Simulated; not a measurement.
# B2W: the effect of functional

B2W:

```xyz
3
Lattice="3.0400 0.0000 0.0000 -1.5200 2.6327 0.0000 0.0000 0.0000 3.0702" Properties=species:S:1:pos:R:3 pbc="T T T"
W     0.0000    0.0000    0.0000
B     1.5200    0.8776    1.5351
B     0.0000    1.7551    1.5351
```

The cell isn't the ideal one: volume scaled by 1.02.

Alike in all runs:

```yaml
Program: an electronic-structure code
Task: single point
Potentials_or_basis: all-electron LAPW, scalar-relativistic
Basis_error_allowed: 0.002 eV/atom
k_mesh: 10 × 10 × 9
Occupations: fermi-dirac, width 0.05 eV
Spin: no spin polarisation
```

```tsv
functional	cutoff	pressure (GPa)
LDA	284 eV (chosen from the basis error)	13.6
PBEsol	281 eV (chosen from the basis error)	20.8
r2SCAN	281 eV (chosen from the basis error)	?
```

Q: What does the run with functional r2SCAN give?

A: Pressure 23.5 GPa.

Run times: 3 timed runs behind this (inputs of 3 atoms) needed 18 to 21 s of wall time each, on 2 threads of Intel Xeon at 2.5 GHz (Skylake/Cascade Lake). The hosts were shared, so the times are rough. The program was a development build.
